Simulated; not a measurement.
BaC2:

```
Ba C
1.0
    -2.20352    2.20352    3.63449
     2.20352   -2.20352    3.63449
     2.20352    2.20352   -3.63449
Ba C
1 2
Cartesian
  0.0000 0.0000 0.0000
  0.0000 0.0000 3.0020
  0.0000 0.0000 4.2670
```

The cell comes from a database or a generator and needn't be the stable form of this composition.

Program: an electronic-structure code. Alike in all runs: task single point; potentials or basis built-in PAW; no spin polarisation; cell as given; k mesh 5 × 5 × 5; smearing fermi-dirac 0.05 eV.

Task: Order these runs on this cell by their band gap on the k mesh, lowest first.
A. level r2SCAN0 form with a typed share of exact exchange; cutoff (eV) 500; share of exact exchange 0.5
B. level r2SCAN0 form with a typed share of exact exchange; cutoff (eV) 500; share of exact exchange 0
C. level HSE06 form with a typed share of exact exchange; cutoff (eV) 420; share of exact exchange 0.1; screening (1/Å) 0.2
D. level r2SCAN0; cutoff (eV) 500; share of exact exchange 0.25
E. level r2SCAN0 form with a typed share of exact exchange; cutoff (eV) 500; share of exact exchange 0.1

Result: B (2.09 eV), C (2.29 eV), E (2.82 eV), D (3.94 eV), A (5.81 eV).

Caveats: odd divisions of the mesh miss points on the zone boundary, where band edges often lie, so the gap on the mesh can be too wide; spin-orbit coupling is left out, which moves the levels of the heavy elements; forces of over 1 eV/Å show positions far from the minimum, so gaps and moduli don't describe the material at rest (some runs).

A k mesh can miss the band edges.

Timing: 5 timed runs behind this (inputs of 3 atoms) took 4.2 to 64 s of wall time each (median 55 s), on 2 threads of Arm Neoverse V1 or Intel Xeon Platinum 8259CL (Skylake/Cascade Lake). Of these: r2SCAN0 single point, 55 s. Launch command: `dft run input.yaml --threads 2 --pin off --max-ram 5632MiB --backend cpu --events-out ev --progress --plain --runs-dir out`. The hosts were shared, and the program was a development build.
